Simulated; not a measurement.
# Na2S: restoring forces, part 2 of 2

Aim: deform Na2S (atom 1 (Na) moved by (0.000, 0.000, 0.080) Å) and compute stress, forces and field gradients with LAPW, PAW and all-electron datasets made for the crystal.

DFT PBE; a database cell (COD). «Crystal datasets» are all-electron PAW datasets made for this crystal. Earlier steps stand in the parts before.

### 5 Datasets made for this crystal

Input file input.yaml:

```yaml
crystal:
  lattice:
    - [0.0, 3.263, 3.263]
    - [3.263, 0.0, 3.263]
    - [3.263, 3.263, 0.0]
  atoms:
    - { symbol: Na, position: [0.2622586577, 0.2622586577, 0.2377413423] }
    - { symbol: Na, position: [0.75, 0.75, 0.75] }
    - { symbol: S, position: [0.0, 0.0, 0.0] }
kpoints:
  mp_grid: { grid: [8, 8, 8] }
scf:
  occupations: { method: fermi_dirac, width: 0.02 }
hamiltonian:
  xc: pbe
  pseudopotentials: { kind: all_electron, datasets: crystal }
output:
  forces: true
  stress: true
  eigenvalues: true
  efg: { contact_densities: true }
```

Started as:

```console
> dft run input.yaml --threads 1 --pin off --max-ram 4096MiB --backend cpu --events-out ev --progress --plain --runs-dir out
```

Log:

```text
hamiltonian.pseudopotentials.datasets: crystal makes datasets for this crystal and solves the spheres of its atoms anew in each pass: cutoff 180.0 eV, the density's 720.0 eV; for an error of 0.50 meV an atom under PBE, 1.5 meV for the cell; an energy difference from a run of another recipe may be off by several times the error for the cell, under r2SCAN by more, where some 0.1 meV an atom stays at smaller errors; Na in spheres of 1.376 Å, 9 of its electrons in bands; S in spheres of 1.376 Å, 6 of its electrons in bands
Engine: dft
Pseudopotentials: kind: all_electron
Pseudopotential: Na, paw, valence charge 9, recommended cutoff 180 eV (normal), Koelling and Harmon's equation, gaussian nucleus
Pseudopotential: S, paw, valence charge 6, recommended cutoff 180 eV (normal), Koelling and Harmon's equation, gaussian nucleus
Functional definition: PBE
  parameter kappa = 0.804
  parameter beta = 0.06672455060314922
  exchange = pbe_x(kappa = kappa, mu = beta*pi^2/3)
  correlation = pbe_c(beta = beta)
Crystal: 3 atoms, lattice volume = 69.483 Å³
Basis set: ecut = 180 eV, 339 PW (Γ), exchange–correlation on 48×48×48 points (8 copies of the dense FFT grid, shifted against one another)
Bands: 16, of which v1, the nominal top of the filled ones, is band 12 counted from 1 (11 counted from 0)
Symmetry: 4 space group operations
Space group: Imm2 (ITA 44), of the structure as read, at distance tolerance 4.1e-5 Å
k-points: 95 of 512 (time reversal used)
Non-local potential: Na, projectors of the file, l = 0: 2, l = 1: 3
Non-local potential: S, projectors of the file, l = 0: 1, l = 1: 1, l = 2: 2
PAW form: soft (Blöchl's): semilocal exchange-correlation on the pseudo side does not see the compensation charge
PAW one-centre angular grid: Na, 110 points (default); XC on its mesh's 2019 points in the sphere
PAW one-centre angular grid: S, 110 points (default); XC on its mesh's 1989 points in the sphere
Initial density: superposition of atomic densities (neutral atoms: chi_scale 0, normalization atom)
Initial wavefunctions: pseudopotential atomic-orbital guess
Functional: x = pbe(κ = 0.804, μ = 0.2195149727645171), c = pbe(β = 0.06672455060314922)
iter 1 solved again at ethr=1.24e-2 eV; its pass at ethr=1.00e-1 eV (dr2=2.97e0 eV) is discarded
SCF iter   1: F=—  HF=-19706.861114 eV  |F-HF|=—  |Δ(HF+E_count)|=         —  Δρ=3.75e-2  dr2=2.77e0  ethr=1.24e-2  ⟨swp⟩=2.9  Hψ=8235  notcnv=0
preconditioner: auto → none  [insulator: Δε(μ)=3.487 eV  Ē_g=10.557 eV  σ=0.020 eV  W_gap=1.00  n_scr=14 (ndim 8)  ℏωp=12.6 eV  f_vac=0.000  D(μ)=0.00/eV (n_scr^D=0)  ε∞_Penn≈2.4]
iter 2 solved again at ethr=9.94e-4 eV; its pass at ethr=1.15e-2 eV (dr2=2.39e-1 eV) is discarded
SCF iter   2: F=—  HF=-19706.089386 eV  |F-HF|=—  |Δ(HF+E_count)|=   7.72e-1  Δρ=1.85e-2  dr2=2.42e-1  ethr=9.94e-4  ⟨swp⟩=2.4  Hψ=7664  notcnv=0  defer=13
SCF iter   3: F=—  HF=-19706.048916 eV  |F-HF|=—  |Δ(HF+E_count)|=   4.05e-2  Δρ=6.47e-3  dr2=3.57e-2  ethr=9.94e-4  ⟨swp⟩=3.1  Hψ=3804  notcnv=0  defer=14
SCF iter   4: F=—  HF=-19706.057827 eV  |F-HF|=—  |Δ(HF+E_count)|=   8.91e-3  Δρ=6.76e-4  dr2=4.97e-4  ethr=1.49e-4  ⟨swp⟩=3.5  Hψ=3641  notcnv=0  defer=15
SCF iter   5: F=—  HF=-19706.059873 eV  |F-HF|=—  |Δ(HF+E_count)|=   2.05e-3  Δρ=1.94e-4  dr2=2.71e-5  ethr=2.07e-6  ⟨swp⟩=2.1  Hψ=7686  notcnv=0  defer=4
SCF iter   6: F=—  HF=-19706.059928 eV  |F-HF|=—  |Δ(HF+E_count)|=   5.46e-5  Δρ=1.34e-4  dr2=9.63e-6  ethr=1.13e-7  ⟨swp⟩=3.0  Hψ=3646  notcnv=0  defer=4
SCF iter   7: F=—  HF=-19706.059944 eV  |F-HF|=—  |Δ(HF+E_count)|=   1.62e-5  Δρ=6.87e-5  dr2=3.38e-6  ethr=4.01e-8  ⟨swp⟩=3.0  Hψ=3817  notcnv=0  defer=4
SCF iter   8: F=—  HF=-19706.059955 eV  |F-HF|=—  |Δ(HF+E_count)|=   1.06e-5  Δρ=9.43e-6  dr2=8.78e-8  ethr=1.41e-8  ⟨swp⟩=3.0  Hψ=3820  notcnv=0  defer=3
SCF iter   9: F=-19706.059955 eV  HF=-19706.059955 eV  |F-HF|=1.20e-9  |Δ(HF+E_count)|=   1.20e-7  Δρ=9.39e-7  dr2=5.53e-10  ethr=3.66e-10  ⟨swp⟩=3.0  Hψ=3612  notcnv=0  defer=3
SCF 1 converged in 9 iterations: F = -19706.059955 eV  dr2 = 5.53e-10
  Residual-converged pass: ⟨swp⟩=3.7  Hψ=3260  notcnv=0  max |occ|·‖R‖ = 6.4e-6 eV (tolerance 6.5e-6 eV)  dr2=5.66e-10  dr2_onsite=2.64e-9  max |Δocc| = 0.0e0
SCF converged after 9 iterations
Free energy (F): -19706.059955 eV
Harris-Foulkes:  -19706.059955 eV  (|F-HF|=1.20e-9)
Internal energy: -19706.059955 eV  (E = F + TS)
E sigma→0 (E₀):  -19706.059955 eV
Past the cutoff: the bands carry plane waves up to 1.75 times it, of which those up to 1.5 times it add -0.000217 eV an atom, each by itself; the spheres take 0.000251 eV an atom off the energy for waves past 1.75 times it
By the cutoff:   a pressure is off by up to 0.006 GPa (1.2 times the spheres' own share and the shells' term, over an atom's volume, and 0.004 GPa: a bound that held against runs at twice the plane waves)
Past the cutoffs: a stress includes 0.0008 GPa for waves and charges beyond them, in addition to the slope of what the spheres take
In the spheres:  the bands' charges fall short by 2.1e-6 e at most (sound up to 1e-3)
Fermi energy:    3.450281 eV
--- Per-component energies (eV) ---
  The terms above E_closure are by the made datasets' own strengths, without shells solved beside the bands.
--- Forces (eV/Å), atoms counted from 1 ---
  atom   1  Na    -0.00000000     0.00000000    -0.17842224
  atom   2  Na     0.00000000     0.00000000     0.06195110
  atom   3  S      0.00000000    -0.00000000     0.11647806
  max |Σ_I F_I| component: 6.92e-6 eV/Å
--- Stress (GPa, compression-positive) ---
        0.618308      -0.266580       0.000000
       -0.266580       0.618308       0.000000
       -0.000000       0.000000       0.625090
  P = ⅓ Tr σ = 0.6206 GPa (6.206 kbar)
--- PAW observables at the nuclei: V_zz in 10²¹ V/m², potentials from the cell's mean, atoms counted from 1 ---
  atom   1  Na V_zz =    -0.302082   η = 0.8682   by run symmetry: allowed
            electrostatic potential = -974.783023 V   contact ρ = 5908.033372 e/Å³
  atom   2  Na V_zz =    +0.006047   η = 0.5315   by run symmetry: allowed
            electrostatic potential = -974.781406 V   contact ρ = 5908.025638 e/Å³
  atom   3  S  V_zz =    -0.037241   η = 0.5190   by run symmetry: allowed
            electrostatic potential = -1629.529656 V   contact ρ = 19782.552228 e/Å³
--- Band table (eV; the first three rows and the last of 95) ---
  k-point 0: bands = ["-48.1300", "-48.1177", "-20.0788", "-20.0782", "-20.0739", "-20.0242", "-20.0216", "-20.0197", "-7.9842", "2.1345", "2.1641", "2.1909", "4.6732", "9.9075"]
  k-point 1: bands = ["-48.1295", "-48.1181", "-20.0774", "-20.0765", "-20.0720", "-20.0270", "-20.0239", "-20.0219", "-7.9497", "1.8064", "2.1145", "2.1525", "5.1540", "9.6879"]
  k-point 2: bands = ["-48.1282", "-48.1194", "-20.0735", "-20.0713", "-20.0665", "-20.0350", "-20.0300", "-20.0279", "-7.8646", "1.1724", "2.0676", "2.1034", "6.0358", "9.2329"]
  k-point 94: bands = ["-48.1256", "-48.1218", "-20.1047", "-20.0901", "-20.0858", "-20.0168", "-20.0118", "-20.0077", "-7.6601", "0.6875", "1.6803", "1.7254", "6.0146", "8.1862"]
```

It took 22 s on 1 thread of Intel Xeon at 2.70GHz, shared host; peak memory 0.6 GiB.

Read from it: pressure 0.62 GPa; gap on the k mesh 2.48 eV; largest force 0.178 eV/Å; Vzz Na1 -0.30 (η = 0.87), Na2 0.01 (η = 0.53), S3 -0.04 (η = 0.52) (10²¹ V/m²).

### 6 Side by side

Stress (GPa, compression positive):

| method | xx | yy | zz | yz | xz | xy |
| --- | --- | --- | --- | --- | --- | --- |
| LAPW | 0.62 | 0.62 | 0.63 | 0.00 | 0.00 | -0.27 |
| PAW | 0.60 | 0.60 | 0.61 | 0.00 | 0.00 | -0.27 |
| crystal datasets | 0.62 | 0.62 | 0.63 | 0.00 | 0.00 | -0.27 |

Forces (eV/Å):

| atom | LAPW x | LAPW y | LAPW z | PAW x | PAW y | PAW z | crystal datasets x | crystal datasets y | crystal datasets z |
| --- | --- | --- | --- | --- | --- | --- | --- | --- | --- |
| Na1 | 0.000 | 0.000 | -0.178 | 0.000 | 0.000 | -0.178 | 0.000 | 0.000 | -0.178 |
| Na2 | 0.000 | 0.000 | 0.062 | 0.000 | 0.000 | 0.062 | 0.000 | 0.000 | 0.062 |
| S3 | 0.000 | 0.000 | 0.117 | 0.000 | 0.000 | 0.116 | 0.000 | 0.000 | 0.116 |

| method | pressure (GPa) | gap on the k mesh (eV) | largest force (eV/Å) | Vzz Na1 (10²¹ V/m²) | Vzz Na2 (10²¹ V/m²) | Vzz S3 (10²¹ V/m²) | SCF cycles, all passes | time |
| --- | --- | --- | --- | --- | --- | --- | --- | --- |
| LAPW | 0.62 | 2.48 | 0.178 | – | – | – | 7 | 20 s |
| PAW | 0.60 | 2.48 | 0.178 | -0.29 | 0.00 | -0.04 | 7 | 10 s |
| crystal datasets | 0.62 | 2.48 | 0.178 | -0.30 | 0.01 | -0.04 | 9 | 22 s |

### 7 Summary of results

This closing draws on all 2 parts.

| quantity | value |
| --- | --- |
| pressure | LAPW 0.62, PAW 0.60, crystal datasets 0.62 GPa |
| largest shear or deviatoric stress (LAPW) | 0.27 GPa |
| force on Na1 along the move | -0.178 eV/Å |

What this shows: The force on Na1 points against the move; no run of the undisplaced cell is shown, so any force that was there before is in it. No run of the undeformed cell stands beside it, so the pressure holds what the given cell had before the change. PAW: stress within 0.02 GPa of LAPW, forces within 1 meV/Å. Crystal datasets: stress within 0.01 GPa of LAPW, forces within 1 meV/Å.
